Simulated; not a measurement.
## Relaxing TlGaTe₂

All numbers below come from DFT PBE, scalar-relativistic, plane waves, PAW. Cutoff 420 eV, Γ-centred k mesh, Gaussian smearing, no spin polarisation in the final step.

The start is a database structure of TlGaTe₂, space group I4/mcm (No. 140).

```yaml
crystal:
  lattice:
    - [-4.21450, 4.21450, 3.43250]
    - [4.21450, -4.21450, 3.43250]
    - [4.21450, 4.21450, -3.43250]
  atoms:
    - { symbol: Tl, position: [0.75000, 0.75000, 0.00000] }
    - { symbol: Tl, position: [0.25000, 0.25000, 0.00000] }
    - { symbol: Ga, position: [0.25000, 0.75000, 0.50000] }
    - { symbol: Ga, position: [0.75000, 0.25000, 0.50000] }
    - { symbol: Te, position: [0.17000, 0.67000, 0.84000] }
    - { symbol: Te, position: [0.67000, 0.83000, 0.50000] }
    - { symbol: Te, position: [0.83000, 0.33000, 0.16000] }
    - { symbol: Te, position: [0.33000, 0.17000, 0.50000] }
```

Steps on the 8×8×8 mesh (8 atoms). 4 of 5 steps are shown, and the free energy counts from the last. Trial steps that were taken back and renewals of the plane-wave basis can be among the rows.

```csv
step,ΔF (meV/atom),V (Å³/atom),P (GPa),largest force component (eV/Å)
1,9.3,30.48,1.85,0.134
2,1.2,32.11,-0.13,0.088
3,0.4,32.35,0.00,0.002
5,0.0,32.37,0.00,0.001
```

A final relaxation ran on a 8×8×8 mesh. The relaxed crystal, I4/mcm (No. 140):

```cif
data_structure
_symmetry_space_group_name_H-M 'I4/mcm'
_symmetry_Int_Tables_number 140
_cell_length_a 8.6459
_cell_length_b 8.6459
_cell_length_c 6.9288
_cell_angle_alpha 90.000
_cell_angle_beta 90.000
_cell_angle_gamma 90.000
_cell_volume 517.93
loop_
_atom_site_label
_atom_site_type_symbol
_atom_site_symmetry_multiplicity
_atom_site_Wyckoff_symbol
_atom_site_fract_x
_atom_site_fract_y
_atom_site_fract_z
_atom_site_occupancy
Tl1 Tl 4 a 0.00000 0.00000 0.75000 1
Ga1 Ga 4 b 0.00000 0.50000 0.75000 1
Te1 Te 8 h 0.16774 0.66774 0.50000 1
```

```json
{
 "Volume per atom": "32.37 Å³",
 "Density": "6.79 g/cm³",
 "Energy over the elements": "-0.369 eV/atom",
 "Gap on the 8×8×8 mesh": "0.54 eV"
}
```

Energies over the elements count from the elements' standard structures at the same level, with no empirical corrections.

The final run used a 8×8×8 mesh on its 8-atom cell and 0.02 eV smearing. Spin–orbit coupling is left out.

A structure relaxed within its symmetry needn't be a true minimum.

Cost: 3 runs of about 7.9 core-minutes in all, on Arm Neoverse V2 (shared hosts).